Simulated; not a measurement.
# Zone-centre phonons of TlCl at 2 GPa: input and output

Theory: DFT PBEsol, scalar-relativistic, plane waves, PAW.

It can be run as:
```bash
dft run input.yaml --threads 1 --pin off --backend cpu --events-out ev --progress --plain --runs-dir out  # memory cap (--max-ram) not shown
```

Input (bare energies are in eV):
```yaml
crystal:
  lattice:
    - [0.0, 3.0918677313, 3.0918677313]
    - [3.0918677313, 0.0, 3.0918677313]
    - [3.0918677313, 3.0918677313, 0.0]
  atoms:
    - { symbol: Tl, position: [0.0, 0.0, 0.0] }
    - { symbol: Cl, position: [0.5, 0.5, 0.5] }
basis:
  ecutwfc: 420
kpoints:
  mp_grid: { grid: [8, 8, 8] }
hamiltonian:
  xc: pbesol
scf:
  occupations: { method: fixed }
output:
  eigenvalues: true
phonons:
  method: dfpt
  dielectric: true
  rigid_motions: translations
  eigenvectors: true
```

The end of the output:
```
--- Phonons (Γ-DFPT): 2 representative perturbations + reference, on 59 of 512 k-points (Σ response iterations 6) ---
  k mesh reduced under 8 symmetry operations, with k and −k counted as one. Each operation leaves every solved perturbation unchanged. A smaller set is not considered because the run solves the response ...
  ASR residual: 1.521e-4 → 0.000e0 eV/Å²; symmetrization residual: 1.550e-5 eV/Å²
  ASR residual per site (eV/Å²): 1.00e-4 1.52e-4
  Γ frequencies (cm⁻¹): 0.00 0.00 0.00 98.47 98.47 98.47
  ε∞ (high-frequency dielectric tensor):
        5.120067    -0.000000     0.000000
       -0.000000     5.120067    -0.000000
        0.000000    -0.000000     5.120067
  ε⁰ (static dielectric tensor: ions relaxed, cell fixed):
       15.718548     0.000000     0.000000
        0.000000    15.718548    -0.000000
        0.000000    -0.000000    15.718548
  ε⁰ − ε∞ (ionic part):
       10.598481     0.000000     0.000000
        0.000000    10.598481    -0.000000
        0.000000    -0.000000    10.598481
  softest optical mode at Γ: 98.47 cm⁻¹; the repairs (sum rule, projections) moved no ω² at Γ by more than (1.37 cm⁻¹)²
  Born effective charges Z* (e; rows j = field, columns β = displacement):
    site 0:
         1.93118    0.00000   -0.00000
         0.00000    1.93118   -0.00000
         0.00000   -0.00000    1.93118
    site 1:
        -1.93118   -0.00000    0.00000
        -0.00000   -1.93118    0.00000
        -0.00000    0.00000   -1.93118
  Z* charge neutrality: 1.417e-3 e pre-enforcement
  solved inside a basis spanned on kpoints, on 8×8×8 k-points, its susceptibility summed on 12×12×12: ε∞ is read to err by 1.4e-2, Z* by 1.4e-2 e (field_mesh: kpoints solves on kpoints); Z* is corrected for ...
  optical modes at Γ without the LO–TO term, one row a degenerate level:
      ω (cm⁻¹) modes IR ((D/Å)²/amu)
         98.47      3             8.5443
  optical modes at Γ + LO–TO along q̂ = [1.0000, 0.0000, 0.0000]:
      ω (cm⁻¹) modes IR ((D/Å)²/amu)
         98.47      2             5.6962
        172.53      1             2.8481
  optical modes at Γ + LO–TO along q̂ = [0.0000, 1.0000, 0.0000]:
      ω (cm⁻¹) modes IR ((D/Å)²/amu)
         98.47      2             5.6962
        172.53      1             2.8481
  optical modes at Γ + LO–TO along q̂ = [0.0000, 0.0000, 1.0000]:
      ω (cm⁻¹) modes IR ((D/Å)²/amu)
         98.47      2             5.6962
        172.53      1             2.8481
```

Spin–orbit coupling is left out, which matters for heavy elements.

This rock-salt form isn't the usual stable structure of the compound at low pressure.

Run time: the PBEsol phonon run behind this took 29 s of wall time on one thread (processor not recorded). The program was a development build.
